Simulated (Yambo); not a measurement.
# SnSeS: optical spectrum with LDA

SnSeS:

```xyz
3
Lattice="3.8097 0.0000 0.0000 -1.9048 3.2993 0.0000 0.0000 0.0000 6.4478" Properties=species:S:1:pos:R:3 pbc="T T T"
Sn    0.0000    2.1995    0.0493
Se    0.0000    0.0000    4.8855
S     1.9048    1.0998    1.5129
```

The cell comes from a database or a generator and needn't be the stable form of this composition.

The cell isn't the ideal one: volume scaled by 1.04.

```yaml
Program: Yambo 5.3.0
Task: optical spectrum
Functional: LDA
Potentials_or_basis: PseudoDojo 0.4.1 SR LDA standard
Cutoff: 939 eV
Density_cutoff: 3755 eV
k_mesh: 6 × 6 × 4
Occupations: fixed
Spin: no spin polarisation
k_mesh_of_the_self-consistent_run: 12 × 12 × 4
Form_of_the_LDA: PW92
Direction_of_the_field_or_of_q_to_0: x
Broadening: 0.1 eV
Kernel: Hartree (RPA with local fields)
Top_of_the_energy_range: 20 eV
Energy_points: 200
Correction_of_the_levels: none
Bands_in_the_response: 33
Cutoff_of_the_response_matrix: 3 Ry
```

The band gap on the k mesh, mean-field level is 0.58 eV, indirect (least direct gap 0.77 eV) and the electronic dielectric constant along the field is 13.70. The electronic dielectric constant along the field, independent particles is 14.83.

Dielectric function (along the field direction of the input):
```csv
energy (eV),real part,imaginary part
0.30,14.07,0.68
0.90,12.67,3.75
1.61,11.61,9.83
2.31,12.92,6.03
3.02,13.11,16.88
3.62,-2.64,20.12
4.32,-1.86,8.85
5.03,-0.36,6.75
5.73,-1.71,6.56
6.33,-2.81,7.26
7.04,-3.26,3.46
7.74,-1.02,2.43
8.44,-1.39,3.67
9.05,-1.40,1.98
9.75,-1.55,2.79
10.45,-0.98,1.26
11.16,-0.76,1.26
11.76,-0.79,0.86
12.46,-0.51,0.82
13.17,-0.35,0.74
13.87,-0.05,0.95
14.47,-0.29,0.75
15.18,-0.05,0.67
15.88,-0.05,0.55
16.58,-0.02,0.38
17.19,0.14,0.38
17.89,0.19,0.38
18.59,0.24,0.52
19.30,0.11,0.27
20.00,0.25,0.22
```

Run time: 83 s on 1 thread of AMD EPYC 9R45 96-Core Processor (Zen 5), on a shared host.

Caveat: spectra need much finer meshes, so this one isn't converged; these spectra lack excitons; spin-orbit coupling is left out, which moves the levels of the heavy elements. A k mesh can miss the band edges.
